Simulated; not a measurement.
## Find the missing element

Cell vectors (Å):

```
2.9345 0.0000 0.0000
0.0000 2.9345 0.0000
0.0000 0.0000 2.9345
```

| atom | a | b | c |
| --- | --- | --- | --- |
| Si | 0.5000 | 0.5000 | 0.5000 |
| X | 0.0000 | 0.0000 | 0.0000 |

Computed with PBEsol, PAW on the program's default frozen-core files (fitted under PBE), scalar-relativistic. k mesh 14×14×14, strains of ±0.005, Fermi-Dirac smearing of 0.100 eV.

Elastic constants of a crystal by Kohn-Sham DFT: slopes of the stress over finite engineering strains of the given cell, Voigt indices, Cartesian axes as in the cell vectors.

```tsv
index	elastic (GPa)
11	600.6
12	164.2
44	104
```

Question: All X atoms are one element. Which one was computed?

Answer: Os; the crystal is SiOs (Pm-3m, a database entry that needn't be its stable phase).

Limits of these numbers: frozen-core PAW files fitted under PBE, their cores solved anew for the functional of the run; responses of metals move with mesh and smearing; the softest shear constant rests on one k mesh, and a soft shear can herald a distortion on cooling; no spin-orbit coupling on heavy atoms.

Run time: the PBEsol elastic-constant run behind this (2 atoms in its input) took 16 s (wall time) on one thread of Intel Xeon 6975P-C (Granite Rapids), with a peak memory of 0.48 GiB. The host was shared, so the time is rough. The program was a development build.
